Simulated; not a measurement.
# TaC (Fm-3m): band structure with r2SCAN

Aim: the band structure of TaC with r2SCAN.

Program: an electronic-structure code. These are calculated values, not measurements. Logs are shortened: lines on timing, memory, paths and dates and some standing lists are left out, and cuts for length are marked.

### 1 Starting point

It takes space group Fm-3m (No. 225, cubic). The conventional cell has a = 4.446 Å, b = 4.446 Å, c = 4.446 Å, α = 90.00°, β = 90.00°, γ = 90.00°. Ta (site symmetry m-3m) has 6 C at 2.22 Å as nearest neighbours. Around C (site symmetry m-3m) lie 6 Ta at 2.22 Å.

### 2 Band structure, r2SCAN, spin-orbit coupling, no magnetisation

The input, input.yaml:

```yaml
crystal:
  lattice:
    - [0.0, 2.223, 2.223]
    - [2.223, 0.0, 2.223]
    - [2.223, 2.223, 0.0]
  atoms:
    - { symbol: Ta, position: [0.0, 0.0, 0.0] }
    - { symbol: C, position: [0.5, 0.5, 0.5] }
hamiltonian:
  xc: r2scan
  pseudopotentials: { kind: paw_fr }
magnetization:
  noncollinear: true
  spin_orbit: true
kpoints:
  mp_grid: { grid: [7, 7, 7] }
  band_path:
    path:
      - [[0.0, 0.0, 0.0], [0.5, 0.0, 0.5], [0.5, 0.25, 0.75], [0.375, 0.375, 0.75], [0.0, 0.0, 0.0], [0.5, 0.5, 0.5], [0.625, 0.25, 0.625], [0.5, 0.25, 0.75], [0.5, 0.5, 0.5], [0.375, 0.375, 0.75]]
      - [[0.625, 0.25, 0.625], [0.5, 0.0, 0.5]]
    npoints: 14
scf:
  occupations: { method: fermi_dirac, width: 0.05 }
  n_extra_bands: 6
output:
  forces: true
  stress: true
  eigenvalues: true
  fatbands: true
  write_density: true
  write_potential: true
  elf: true
  volumetric_format: npy
```

Potentials or basis: built-in PAW.

Started as:

```
$ dft run input.yaml --threads 2 --pin off --max-ram 5632MiB --backend cpu --events-out ev --progress --plain --runs-dir out
```

The log of the run:

```text
Warning: RAYON_NUM_THREADS=2 ignored (pool sized by the plan → 2); use --threads N
scf.n_extra_bands = 6 over 17 filled bands (N_el = 17.0): the run solves 23 bands
Engine: dft, x86_64-unknown-linux-gnu
Pseudopotentials: kind: paw_fr
Pseudopotential: Ta, paw_fr, valence charge 13, recommended cutoff 500 eV (meta_gga), Ta.paw#standard-fr
Pseudopotential: C, paw_fr, valence charge 4, recommended cutoff 500 eV (meta_gga), C.paw#standard-fr
Functional definition: r2SCAN
  parameter k0 = 0.174
  parameter k1 = 0.065
  parameter a1 = 4.9479
  exchange = r2scan_x(k0 = k0, k1 = k1, a1 = a1)
  correlation = r2scan_c
non-collinear run that drives no moment, with spin-orbit: no starting moment large enough to seed its density (crystal.atoms[].spin), no starting occupations that ask for one, no magnetisation constraint and no magnetic field, so the semilocal B_xc is pinned to zero
Crystal: 2 atoms, lattice volume = 21.971 Å³
Basis set: ecut = 500 eV, 537 PW (Γ), exchange–correlation on 96×96×96 points (64 copies of the dense FFT grid, shifted against one another)
Bands: 23, of which v1, the nominal top of the filled ones, is band 17 counted from 1 (16 counted from 0)
Symmetry: 48 space group operations + 48 with time reversal
Magnetic group: BNS 225.117 (UNI 1619), of the structure as read, at distance tolerance 2.8e-5 Å
k-points: 20 of 343
Projection manifold: j_resolved (fully-relativistic pseudo-atomic orbitals)
Non-local potential: Ta, projectors of the file, l = 0: 3, l = 1: 4, l = 2: 4, l = 3: 2
Non-local potential: C, projectors of the file, l = 0: 2, l = 1: 4, l = 2: 2
PAW form: soft (Blöchl's): semilocal exchange-correlation on the pseudo side does not see the compensation charge
PAW frozen core: Ta, regenerated for the run's functional (the file was generated under x = pbe(κ = 0.804, μ = 0.2195149727645171), c = pbe(β = 0.06672455060314922))
PAW frozen core: C, regenerated for the run's functional (the file was generated under x = pbe(κ = 0.804, μ = 0.2195149727645171), c = pbe(β = 0.06672455060314922))
PAW one-centre angular grid: Ta, 590 points (default); XC on 160 Gauss nodes
PAW one-centre angular grid: C, 302 points (default); XC on 249 of its mesh's 2573 points in the sphere
Initial density: superposition of atomic densities (chi_scale 0.1, normalization cell, long waves kept (reshape's long-wave potential 0.00 eV rms))
Initial wavefunctions: pseudopotential atomic-orbital guess
Functional: x = r2scan, c = r2scan; τ floored in thin density (d = 2e-4 eV/Å³)
SCF iter   1: F=—  HF=-10174.013633 eV  |F-HF|=—  |Δ(HF+E_count)|=         —  Δρ=1.04e-1  dr2=3.25e0  dr2_τ=1.13e-1  dr2_m=0.00e0 (ungated)  ethr=3.10e-3  |M|=0.00e0 ∫|m|=0.00e0 μB  |m|>n=0.0e0 m-floor=0.0e0 τ_xc=0.0e0  β_m=0.30  ⟨swp⟩=6.0  Hψ=2423  notcnv=0  defer=2
preconditioner: auto → none  [insulator: Δε(μ)=0.250 eV  Ē_g=10.470 eV  σ=0.050 eV  W_gap=0.51  n_scr=8 (ndim 8)  ℏωp=23.8 eV  f_vac=0.000  D(μ)=0.73/eV (n_scr^D=8)  ε∞_Penn≈6.2]
SCF iter   2: F=—  HF=-10173.368667 eV  |F-HF|=—  |Δ(HF+E_count)|=   6.45e-1  Δρ=3.10e-2  dr2=1.22e-1  dr2_τ=3.41e-2  dr2_m=0.00e0 (ungated)  ethr=3.10e-3  |M|=0.00e0 ∫|m|=0.00e0 μB  |m|>n=0.0e0 m-floor=0.0e0 τ_xc=0.0e0  β_m=0.33  ⟨swp⟩=3.1  Hψ=1011  notcnv=0  defer=15
SCF iter   3: F=—  HF=-10173.411985 eV  |F-HF|=—  |Δ(HF+E_count)|=   4.33e-2  Δρ=1.97e-2  dr2=3.36e-2  dr2_τ=9.76e-4  dr2_m=0.00e0 (ungated)  ethr=7.19e-4  |M|=0.00e0 ∫|m|=0.00e0 μB  |m|>n=0.0e0 m-floor=0.0e0 τ_xc=0.0e0  β_m=0.63  ⟨swp⟩=2.4  Hψ=697  notcnv=0  defer=15
SCF iter   4: F=—  HF=-10173.444566 eV  |F-HF|=—  |Δ(HF+E_count)|=   3.26e-2  Δρ=2.29e-3  dr2=9.35e-4  dr2_τ=6.63e-5  dr2_m=0.00e0 (ungated)  ethr=1.98e-4  |M|=0.00e0 ∫|m|=0.00e0 μB  |m|>n=0.0e0 m-floor=0.0e0 τ_xc=0.0e0  β_m=0.56  ⟨swp⟩=2.0  Hψ=730  notcnv=0  defer=15
SCF iter   5: F=—  HF=-10173.444456 eV  |F-HF|=—  |Δ(HF+E_count)|=   1.10e-4  Δρ=9.04e-4  dr2=9.83e-5  dr2_τ=4.86e-6  dr2_m=0.00e0 (ungated)  ethr=5.50e-6  |M|=0.00e0 ∫|m|=0.00e0 μB  |m|>n=0.0e0 m-floor=0.0e0 τ_xc=0.0e0  β_m=0.78  ⟨swp⟩=2.0  Hψ=629  notcnv=0  defer=15
SCF iter   6: F=—  HF=-10173.444464 eV  |F-HF|=—  |Δ(HF+E_count)|=   8.37e-6  Δρ=1.32e-4  dr2=3.09e-6  dr2_τ=5.45e-7  dr2_m=0.00e0 (ungated)  ethr=5.79e-7  |M|=0.00e0 ∫|m|=0.00e0 μB  |m|>n=0.0e0 m-floor=0.0e0 τ_xc=0.0e0  β_m=0.82  ⟨swp⟩=2.5  Hψ=752  notcnv=0  defer=15
SCF iter   7: F=—  HF=-10173.444465 eV  |F-HF|=—  |Δ(HF+E_count)|=   5.83e-7  Δρ=2.79e-5  dr2=1.30e-7  dr2_τ=1.85e-8  dr2_m=0.00e0 (ungated)  ethr=1.82e-8  |M|=0.00e0 ∫|m|=0.00e0 μB  |m|>n=0.0e0 m-floor=0.0e0 τ_xc=0.0e0  β_m=0.91  ⟨swp⟩=2.7  Hψ=769  notcnv=0  defer=15
SCF iter   8: F=-10173.444465 eV  HF=-10173.444465 eV  |F-HF|=2.33e-9  |Δ(HF+E_count)|=   2.00e-7  Δρ=3.42e-6  dr2=1.91e-9  dr2_τ=1.89e-11  dr2_m=0.00e0 (ungated)  ethr=5.88e-10  |M|=0.00e0 ∫|m|=0.00e0 μB  |m|>n=0.0e0 m-floor=0.0e0 τ_xc=0.0e0  ⟨swp⟩=13.8  Hψ=3296  notcnv=0
SCF 1 converged in 8 iterations: F = -10173.444465 eV  dr2 = 1.91e-9
NSCF: frozen V_eff on 142 k-points
SCF converged after 8 iterations
Magnetization: |M| = 0.0000 μB,  M = (+0.0000, +0.0000, +0.0000) μB
Absolute magnetization: 0.0000 μB (∫|m|)
  site 0: m = (+0.0000, +0.0000, +0.0000) μB, |m| = 0.0000 μB  (R = 0.92 Å)
  site 1: m = (+0.0000, +0.0000, +0.0000) μB, |m| = 0.0000 μB  (R = 0.92 Å)
Free energy (F): -10173.444465 eV
Harris-Foulkes:  -10173.444465 eV  (|F-HF|=2.33e-9)
Internal energy: -10173.439582 eV  (E = F + TS)
E sigma→0 (E₀):  -10173.442023 eV
Entropy (-TS):   -0.004884 eV (-2.442 meV/atom)
Fermi energy:    20.206680 eV
--- Per-component energies (eV) ---
  E_band       = -79.363244
  E_kinetic    = 458.733092
  E_local      = -549.272580  (includes V_loc(G=0)·N_el)
  E_nonlocal   = 37.485467
  E_hartree    = 187.754792
  E_xc         = -253.367293
  E_vxc        = -289.278695  (∫ρ·V_xc dr)
  E_paw        = -8496.867679  (= ΣΔE_a)
  E_vpaw       = -126.941910  (= ΣTr[D̂ρ^β])
  E_aug_tail   = 0.000082  (compensation charges beyond the density's cutoff)
  E_vtau       = 14.402225  (kinetic-family band-sum trace: ∫τ·v_τ [+ j·A + Jᵃ·Aᵃ] dr)
  E_ewald      = -1557.098026
  E_core_change = -0.807436  (= ΣΔE_core)
  E_smearing   = -0.004884  (= −TS)
  E_closure    = -0.000000  (closes the sum)
  Σ components = -10173.444465   (vs F -10173.444465, Δ=0.00e0)
--- Forces (eV/Å), atoms counted from 1 ---
  atom   1  Ta     0.00000000    -0.00000000     0.00000000
  atom   2  C     -0.00000000    -0.00000000    -0.00000000
  max |Σ_I F_I| component: 5.12e-27 eV/Å
--- Stress (GPa, compression-positive) ---
        3.271467       0.000000       0.000000
        0.000000       3.271467       0.000000
       -0.000000       0.000000       3.271467
  P = ⅓ Tr σ = 3.2715 GPa (32.715 kbar)
--- Band table (eV; the first three rows and the last of 20) ---
  k-point 0: bands = ["-50.3913", "-50.3913", "-22.4444", "-22.4444", "-13.6588", "-13.6588", "-13.6588", "-13.6588", "4.4702", "4.4702", "18.7080", "18.7080", "18.7080", "18.7080", "19.0958", "19.0958", "19.4250", "19.4250", "19.6593", "19.6593", "19.6593", "19.6593", "20.9278"]
  k-point 1: bands = ["-50.3815", "-50.3815", "-22.4788", "-22.4788", "-13.7936", "-13.7936", "-13.6763", "-13.6763", "5.0498", "5.0498", "16.7056", "16.7056", "17.2034", "17.2034", "17.3254", "17.3254", "19.6250", "19.6250", "19.6762", "19.6762", "20.6607", "20.6607", "23.5794"]
  k-point 2: bands = ["-50.3594", "-50.3594", "-22.5568", "-22.5568", "-14.0797", "-14.0797", "-13.7151", "-13.7151", "6.5667", "6.5667", "13.9798", "13.9798", "15.3764", "15.3764", "15.4936", "15.4936", "21.0500", "21.0500", "21.1327", "21.1327", "21.7022", "21.7022", "27.1212"]
  k-point 19: bands = ["-50.3228", "-50.3228", "-22.6770", "-22.6770", "-14.2587", "-14.2587", "-14.0477", "-14.0477", "7.5308", "7.5308", "13.8808", "13.8808", "14.8389", "14.8389", "15.4345", "15.4345", "21.0494", "21.0494", "22.5256", "22.5256", "24.4687", "24.4687", "26.1380"]
```

Wall time 7 s (2 threads of Intel Xeon 6975P-C (Granite Rapids), shared host); peak memory 0.49 GiB.

What came out:

```
Free energy            : -10173.4445 eV
Pressure               : 3.3 GPa
Band gap on the k mesh : none (metal or under the smearing width)
```

Levels at the corners of the path, in eV from the Fermi level:
```
point  band 12  band 13  band 14  band 15  band 16  band 17  band 18  band 19  band 20  band 21
    Γ    -1.50    -1.50    -1.50    -1.11    -1.11    -0.78    -0.78    -0.55    -0.55    -0.55
    X    -5.10    -4.67    -4.67    -2.17    -2.17    -1.75    -1.75     2.67     2.67     4.05
    W    -5.63    -5.61    -5.61    -5.02    -5.02     1.68     1.68     1.72     1.72     4.28
    K    -6.28    -5.25    -5.25    -4.11    -4.11    -0.59    -0.59     3.28     3.28     4.22
    Γ    -1.50    -1.50    -1.50    -1.11    -1.11    -0.78    -0.78    -0.55    -0.55    -0.55
    L    -9.15    -5.91    -5.91    -5.79    -5.79     2.84     2.84     2.87     2.87     4.06
    U    -6.28    -5.25    -5.25    -4.11    -4.11    -0.59    -0.59     3.28     3.28     4.22
    W    -5.63    -5.61    -5.61    -5.02    -5.02     1.68     1.68     1.72     1.72     4.28
    L    -9.15    -5.91    -5.91    -5.79    -5.79     2.84     2.84     2.87     2.87     4.06
    K    -6.28    -5.25    -5.25    -4.11    -4.11    -0.59    -0.59     3.28     3.28     4.22
    U    -6.28    -5.25    -5.25    -4.11    -4.11    -0.59    -0.59     3.28     3.28     4.22
    X    -5.10    -4.67    -4.67    -2.17    -2.17    -1.75    -1.75     2.67     2.67     4.05
```

Caveat: the PAW data sets come from PBE, with cores solved anew for the run's functional, which leaves a small shift of forces and pressure.
